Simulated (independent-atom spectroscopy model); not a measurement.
# Electron-excited X-ray lines of Li₅BiO₅

Material: Li₅BiO₅, density 4.644 g/cm³ (from a cell in the Crystallography Open Database). Calculated thin-foil intensities (RBEB ionisation, xraylib yields and rates) for an ideal detector. Only a fixed set of main lines is modelled (Kα, Kβ; from Sc Lℓ, Lη, Lα, Lβ1-4,6,15, Lγ1-3; from Gd Mα and Mβ, which are rough), and Siegbahn partners within 80 eV are merged at their weighted mean. Lines under 0.5 % are left out.

Input settings:

```yaml
task: "edx"
elements: ["Li", "Bi", "O"]
counts: [5, 1, 5]
density: 4.644   # g/cm^3
beam_energy: 200.0   # keV
range_end: 20   # keV
```

Conditions: 200 keV beam, spectrum up to 20 keV.

| energy (keV) | assignment | relative intensity |
| --- | --- | --- |
| 0.525 | O Kα1,2 | 100.0 |
| 2.422 | Bi Mα1,2 | 64.3 |
| 2.525 | Bi Mβ | 32.8 |
| 9.419 | Bi Lℓ | 2.1 |
| 10.731 | Bi Lα2 | 3.9 |
| 10.839 | Bi Lα1 | 34.5 |
| 12.480 | Bi Lβ6 | 0.51 |
| 12.691 | Bi Lβ4 | 1.7 |
| 12.976 | Bi Lβ2,15 | 7.5 |
| 13.024 | Bi Lβ1 | 13.2 |
| 13.211 | Bi Lβ3 | 1.8 |
| 15.248 | Bi Lγ1 | 2.7 |
| 15.709 | Bi Lγ3 | 0.52 |

Q: How do the shares of the listed intensity compare with the atomic fractions?

A: Bi: 62.3 % of the intensity, 9.1 % of the atoms; O: 37.7 % of the intensity, 45.5 % of the atoms. Ionisation cross sections and fluorescence yields differ from line to line. No peak is listed for Li (not excited, outside the range or under the cut).
